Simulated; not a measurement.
# Polymorphs of GaSe

These are results of DFT PBE, scalar-relativistic, plane waves, PAW, not measurements. All cells share a 420 eV cutoff and Γ-centred k meshes spaced at most 0.3 Å⁻¹ (0.19 for metals, 2π included).

These are static lattice energies at zero pressure. Only the structures computed here compete, so a lower one can exist. The k mesh leaves about 4 meV/atom of noise in metals. No dispersion correction is applied, so the spacing between layers, chains or molecules is poorly fixed, and with it the volume and density (GaSe R3m, GaSe Cmcm). No run is spin-polarised.

| # | started from | space group | atoms | V (Å³/atom) | ΔE (meV/atom) | gap on mesh (eV) |
| --- | --- | --- | --- | --- | --- | --- |
| 1 | database cell | R3m (No. 160) | 4 | 28.7 | 0 | 1.34 |
| 2 | CuPt (L1_1) type, changed | Fm-3m (No. 225) | 2 | 21.2 | 225 | 0.00 |
| 3 | sites of a reported CaSi cell, changed | Cmcm (No. 63) | 4 | 25.0 | 251 | 0.00 |
| 4 | caesium chloride type | Pm-3m (No. 221) | 2 | 20.6 | 555 | 0.00 |
| 5 | NaTl (B32) type | Fd-3m (No. 227) | 4 | 21.4 | 748 | 0.00 |

The lowest structure: Space group R3m (No. 160), trigonal, a = 3.815 Å, c = 27.318 Å. Ga on Wyckoff site a (1 atom of the primitive cell) has 1 Ga at 2.47 Å and 3 Se at 2.50 Å; around Ga on Wyckoff site a (1 atom of the primitive cell) lie 1 Ga at 2.47 Å and 3 Se at 2.50 Å; Se on Wyckoff site a (1 atom of the primitive cell) has 3 Ga at 2.50 Å; Se on Wyckoff site a (1 atom of the primitive cell) has 3 Ga at 2.50 Å. Its energy against the elements is -0.594 eV/atom. Energies over the elements count from the lowest elemental structures computed at the same level, with no empirical corrections.

```xyz
4
Lattice="1.9077 1.1014 9.1059 -1.9077 1.1014 9.1059 0.0000 -2.2028 9.1059" Properties=species:S:1:pos:R:3 pbc="T T T"
Ga    0.0000    0.0000    1.2388
Ga    0.0000    0.0000   26.0880
Se    0.0000    0.0000   20.6222
Se    0.0000    0.0000   15.8105
```

The second: Space group Fm-3m (No. 225), cubic, a = 5.537 Å. Ga has 6 Se at 2.77 Å; Se is coordinated by 6 Ga at 2.77 Å.

Cost: 10 of the runs behind this (inputs of 2 to 4 atoms) took 9.8 s to 7 min of wall time each (median 1.9 min), on one thread of various Intel Xeon processors (where recorded). Launch command of the longest: `dft run input.yaml --threads 1 --pin off --max-ram 2560MiB --backend cpu --events-out ev --progress --plain --runs-dir out`. Some hosts were shared, so the times are rough. The program was a development build.
